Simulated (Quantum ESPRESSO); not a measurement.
## CrB2 under changes of volume

One of the cells (7.817 Å³/atom); the others are scaled copies at fixed shape and fractional positions:

```
CELL_PARAMETERS angstrom
2.97000 0.00000 0.00000
-1.48500 2.57210 0.00000
0.00000 0.00000 3.07000
ATOMIC_POSITIONS crystal
Cr 0.00000 0.00000 0.00000
B 0.66667 0.33333 0.50000
B 0.33333 0.66667 0.50000
```

* Program: Quantum ESPRESSO 7.5
* Functional: PBE
* Potentials or basis: SSSP 1.3 efficiency PBE
* Cutoff: 748 eV
* Density cutoff: 5987 eV
* k mesh: 10 × 10 × 9
* Occupations: fermi-dirac, width 0.05 eV
* Spin: collinear spin, ferromagnetic start
* Starting moments: [3.0, 0.0, 0.0] μB

| volume (Å³/atom) | energy over the lowest point (meV/atom) | pressure (GPa) | moment (μB per cell) |
| --- | --- | --- | --- |
| 7.348 | 12.36 | 12.1 | 0.98 |
| 7.505 | 3.39 | 6.1 | 1.10 |
| 7.661 | 0.00 | 0.6 | 1.21 |
| 7.817 | 1.73 | -4.3 | 1.30 |
| 7.974 | ? | ? | ? |
| 8.130 | 18.52 | -11.8 | 1.58 |
| 8.286 | 31.53 | -15.2 | 1.67 |

Task: What does the run at 7.974 Å³/atom give?

Result: Energy over the lowest point 8.22 meV/atom; pressure -8.7 GPa; moment 1.39 μB per cell.

Worked out: A Birch-Murnaghan fit of order 3 (a polynomial in V^(-2/3)) to the other rows has its minimum at 7.68 Å³/atom with B0 = V·E''(V) = 253 GPa and B' = 6.4 at fixed shape and positions, which overstates the stiffness. It gives 8.25 meV/atom at 7.974 Å³/atom, against the run's 8.22, and -dE/dV = -8.5 GPa, against -8.7. A parabola through the other rows of the moment, of slope 0.761 μB per Å³/atom there, gives 1.44 μB, against the run's 1.39.

Energies are extrapolated to zero smearing.

Caveats: a cell with one magnetic atom can't hold antiferromagnetic order, which such compounds often take.

Timing: 7 timed runs behind this (PBE single point; inputs of 3 atoms) took 60 to 74 s of wall time each (median 71 s), on one thread of Arm Neoverse V1. Launch command: `OMP_NUM_THREADS=1 pw.x -in pw.in > pw.out`. The hosts were shared, so the times are rough.
